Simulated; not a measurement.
# Ta2O5: straining the crystal, equal strain of all cell vectors

An exercise on one series of results from a longer session: the logs are not shown, and one member is left open.

Program: an electronic-structure code. Level of theory: DFT PBEsol, scalar-relativistic, plane waves, PAW. These are calculated values, not measurements.

2 further runs of the same task are left out: 2 set aside as unsound or not needed.

## The system as given

The structure is monoclinic, space group P2/m (No. 10). The conventional cell has a = 3.839 Å, b = 3.860 Å, c = 6.779 Å, α = 90.00°, β = 106.37°, γ = 90.00°. Ta (site symmetry m) has 6 O at 1.90 to 2.20 Å as nearest neighbours. O (site symmetry m) has 2 Ta at 1.93 Å as nearest neighbours. O (site symmetry m) is surrounded by 3 Ta at 1.98 to 2.20 Å. O (site symmetry 2/m) has 2 Ta at 1.90 Å as nearest neighbours.

Coordinates:

```
Ta O
1.0
     3.83948    0.00000    0.00000
     0.00000    3.85982    0.00000
    -1.91098    0.00000    6.50385
Ta O
2 5
Cartesian
  0.9679 0.0000 5.1521
  0.9606 0.0000 1.3518
  0.9708 1.9299 5.1970
  0.9577 1.9299 1.3068
  -0.9509 0.0000 5.6603
  2.8794 0.0000 0.8436
  0.9643 0.0000 3.2519
```

It goes back to an entry of the Materials Project, which need not be the stable form.

This cell was relaxed beforehand with the same method: volume 13.77 Å³/atom, gap on the mesh 2.16 eV.

Set-up of the first run:

input.yaml

```yaml
crystal:
  lattice:
    - [3.83947794, 0.0, 0.0]
    - [0.0, 3.8598246001, 0.0]
    - [-1.9109774753, 0.0, 6.5038540631]
  atoms:
    - { symbol: Ta, position: [0.6463656831, 0.0, 0.7921547341] }
    - { symbol: Ta, position: [0.3536343169, 0.0, 0.2078452659] }
    - { symbol: O, position: [0.6505452051, 0.5, 0.7990690543] }
    - { symbol: O, position: [0.3494547949, 0.5, 0.2009309457] }
    - { symbol: O, position: [0.185502016, 0.0, 0.8702948235] }
    - { symbol: O, position: [0.814497984, 0.0, 0.1297051765] }
    - { symbol: O, position: [0.5, 0.0, 0.5] }
basis:
  ecutwfc: 420
kpoints:
  mp_grid: { grid: [8, 8, 4] }
hamiltonian:
  xc: pbesol
scf:
  occupations: { method: gaussian, width: 0.02 }
output:
  forces: true
  stress: true
  eigenvalues: true
```

Command:

```
$ dft run input.yaml --threads 2 --pin off --max-ram 5120MiB --backend cpu --events-out ev --progress --plain --runs-dir out
```

Among the steps run: Reference cell for the strains; The gap over the whole zone; At -1.5 %; Band edges over the zone at -1.5 %; At +1.5 %; Band edges over the zone at +1.5 %; The cell strained by -3.0 %; The gap over the whole zone at -3.0 %; Strain +3.0 %; Band edges over the zone at +3.0 %.

One of the session's tables, all rows but one given; the rest of the session is left out.

```
strain (%)  ΔE (meV/atom)  a (Å)  b (Å)  c (Å)
      -3.0           87.4  3.724  3.744  6.575
      -1.5              ?      ?      ?      ?
      +0.0            0.0  3.839  3.860  6.779
      +1.5           19.2  3.897  3.918  6.880
      +3.0           73.2  3.955  3.976  6.982
```

**Question.** Estimate the row for strain (%) = -1.5.

Worked estimate for «ΔE (meV/atom)». A straight line through the neighbours (-3.0, 87.4) and (0.0, 0.0) gives 87.4 + (0.0 − 87.4) × (-1.5 + 3.0) / (0.0 + 3.0) = 43.7; a parabola fitted to 3 rows on both sides gives 22.7.

The run gave: ΔE (meV/atom): 21.1; a (Å): 3.782; b (Å): 3.802; c (Å): 6.677. In «ΔE (meV/atom)» the line misses by +22.6 and the parabola by +1.6.

ΔE is over the unstrained cell. Stress in GPa, positive in compression, on the Cartesian axes of the input. Gaps are Kohn-Sham gaps over the whole zone (d direct, i indirect).

To keep in mind: The gap runs from 2.62 eV at -3.0 % through 2.16 to 1.97 eV at +3.0 %. Spin-orbit coupling is left out, which matters for the bands of Ta. Warnings in the runs' records: stress scf threshold loose.

Time and hardware: 10 of the runs behind this (inputs of 7 atoms) needed 6 to 49 s of wall time each (median 21 s), on 2 threads of Intel Xeon Platinum 8488C (Sapphire Rapids). For example: PBEsol single point, 6 s; PBEsol relaxation (4 runs), 22 to 49 s each. The times give a sense of scale, and aren't a controlled comparison. The hosts were shared, and the program was a development build.
